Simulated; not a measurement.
Here is a calculation.

Contents of input.yaml:

```yaml
crystal:
  lattice:
    - [1.8870902652, 1.0895120726, 8.7046986292]
    - [-1.8870902652, 1.0895120726, 8.7046986292]
    - [0.0, -2.1790241452, 8.7046986292]
  atoms:
    - { symbol: Se, position: [0.57597467, 0.57597467, 0.57597467] }
    - { symbol: Se, position: [0.75767237, 0.75767237, 0.75767237] }
    - { symbol: Ga, position: [0.95353952, 0.95353952, 0.95353952] }
    - { symbol: Ga, position: [0.04681344, 0.04681344, 0.04681344] }
hamiltonian:
  xc: pbesol
  pseudopotentials: { kind: paw }
kpoints:
  mp_grid: { grid: [6, 6, 6] }
scf:
  occupations: { method: fixed }
output:
  forces: true
  stress: true
elastic:
  mode: clamped_ion
  stencil: two_point
```

Potentials or basis: built-in PAW.

Command:

```console
$ dft run input.yaml --threads 2 --pin off --max-ram 5632MiB --backend cpu --events-out ev --progress --plain --runs-dir out
```

(1) Estimate the Voigt bulk modulus.

(2) Estimate the pressure.

(3) What does it give for the band gap on the k mesh?

(4) What does it give for the largest force?

Answers

(1) 51 GPa.

(2) -0.5 GPa.

(3) 1.25 eV, direct.

(4) 0.048 eV/Å.

Caveat: the PAW data sets come from PBE, with cores solved anew for the run's functional, which leaves a small shift of forces and pressure.
